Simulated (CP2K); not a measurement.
# Si in CP2K: the effect of dispersion

Si:

```
Si
1.0
     3.84928    0.00000    0.00000
     1.92464    3.33357    0.00000
     1.92464    1.11119    3.14292
Si
2
Cartesian
  3.8493 2.2224 1.5715
  5.7739 3.3336 2.3572
```

Alike in all runs:

```yaml
Program: CP2K 2026.2
Task: single point
Functional: revPBE
Potentials_or_basis: POTENTIAL_UZH Si GTH-PBE-q4; TZVP-MOLOPT-PBE-GTH basis
Density_cutoff: 6123 eV
k_mesh: 8 × 8 × 8
Occupations: fermi-dirac, width 0.05 eV
Spin: no spin polarisation
```

| dispersion | pressure (GPa) |
| --- | --- |
| none | 1.5 |
| D3 | ? |
| D3(BJ) | -3.4 |
| D4 | -3.5 |
| D3(BJ)+ATM | -3.3 |

Problem. What does the run with dispersion D3 give?

Solution. Pressure 0.1 GPa.

Caveats: the potentials were made for another functional, which shifts forces and pressure; the basis of atomic orbitals isn't converged, which shifts pressures, moduli and gaps.

Runs at the PBE level aren't shown here.

Timing: 5 timed runs behind this (inputs of 2 atoms) took 25 to 40 s of wall time each (median 26 s), on one thread of Arm Neoverse V1. The hosts were shared, so the times are rough.
